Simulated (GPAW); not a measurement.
Runs of GPAW 26.7.0 on SrMn2P2. The structure is trigonal, space group P-3m1 (No. 164). Conventional cell: a = 3.852 Å, b = 3.852 Å, c = 7.126 Å, α = 90.00°, β = 90.00°, γ = 120.00°. Around Sr (site symmetry -3m) lie 6 P at 3.06 Å. Around Mn (site symmetry 3m) lie 4 P at 2.27 to 2.32 Å. Around P (site symmetry 3m) lie 4 Mn at 2.27 to 2.32 Å. The cell is a database's computed one.

```csv
level,U,gap on the mesh (eV),pressure (GPa),moment (μB),largest force (eV/Å)
PBE+U,Mn d U = 2 eV,none,8.7,6.12,1.21
PBE+U,Mn d U = 6 eV,none,29.6,9.39,4.05
PBE+U,Mn d U = 5 eV,none,27.2,(b),3.73
PBE,-,none,0.1,(a),0.02
PBE+U,Mn d U = 4 eV,none,23.9,8.79,3.34
```

Alike in all rows: task single point; potentials or basis GPAW PAW data sets (gpaw-data 1.2.1), pw; spin collinear, ferromagnetic start; cell as given; k mesh 6 × 6 × 3; cutoff (eV) 600; smearing fermi-dirac 0.05 eV.

**Question.** Estimate the missing entries.

**Answer.** (a) 4.09; (b) 9.16.

Caveats: only a ferromagnetic start was run, and an antiferromagnetic order may lie lower in energy; the U is typed as a test and isn't derived for this compound (some runs); forces of over 1 eV/Å show positions far from the minimum, so gaps and moduli don't describe the material at rest (some runs); the pressure on the cell as given is tens of GPa (some runs).

A k mesh can miss the band edges, and the runs leave out spin-orbit coupling on Sr.

A gap of «none» marks a metal or a gap under the smearing width.

Wall time of the runs with 5 atoms in the input: PBE+U single point (4 runs), 99 s to 2.3 min each; PBE single point, 1.8 min. They ran on one thread of Arm Neoverse V2. Each time covers all that its run computed. The hosts were shared, so the times are rough.
